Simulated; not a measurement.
Equilibrium volume of Ca by functional

```
Ca
1.0
     0.00000    2.79420    2.79420
     2.79420    0.00000    2.79420
     2.79420    2.79420    0.00000
Ca
1
Cartesian
  0.0000 0.0000 0.0000
```

The structure is an experimental refinement, used without relaxation.

All-electron LAPW, scalar-relativistic.

The runs use a Γ-centred 11×11×11 k mesh, Fermi–Dirac smearing of 0.05 eV, basis error target 1 meV/atom, no spin polarisation.

With PBE, a Birch–Murnaghan fit over five volumes gives V0 = 42.18 Å³/atom, B0 = 17.4 GPa and B0′ = 3.39. At the listed cell (43.63 Å³/atom) the functionals give these pressures:

| functional | P (GPa) |
| --- | --- |
| PBE | -0.56 |
| LDA | -2.13 |
| PBEsol | -1.16 |
| r²SCAN | -0.20 |

(1) Taking the stiffness at this cell, B = B0 + B0′P = 15.5 GPa, to hold for all functionals, estimate each one's zero-pressure volume for this shape.

Answers

(1) Murnaghan's form from the cell, V0 = V (1 − B0′P/B)^(−1/B0′), gives PBEsol 40.81, r²SCAN 43.08 Å³/atom, against 42.18 for PBE; in length, PBEsol -1.1 %, r²SCAN +0.7 % from PBE. Each functional's own stiffness differs, by 20 to 30 % at times, and the shifts of volume are uncertain by as much. LDA lies too far from zero pressure for this estimate.

Run times: 8 timed runs behind this took 0.93 to 3.6 s of wall time each (median 1.2 s), on one thread of Arm Neoverse V1 (where recorded). Launch command of the longest: `dft run input.yaml --threads 1 --pin off --max-ram 2048MiB --backend cpu --events-out ev --progress --plain --runs-dir out`. Some hosts were shared, and the program was a development build.
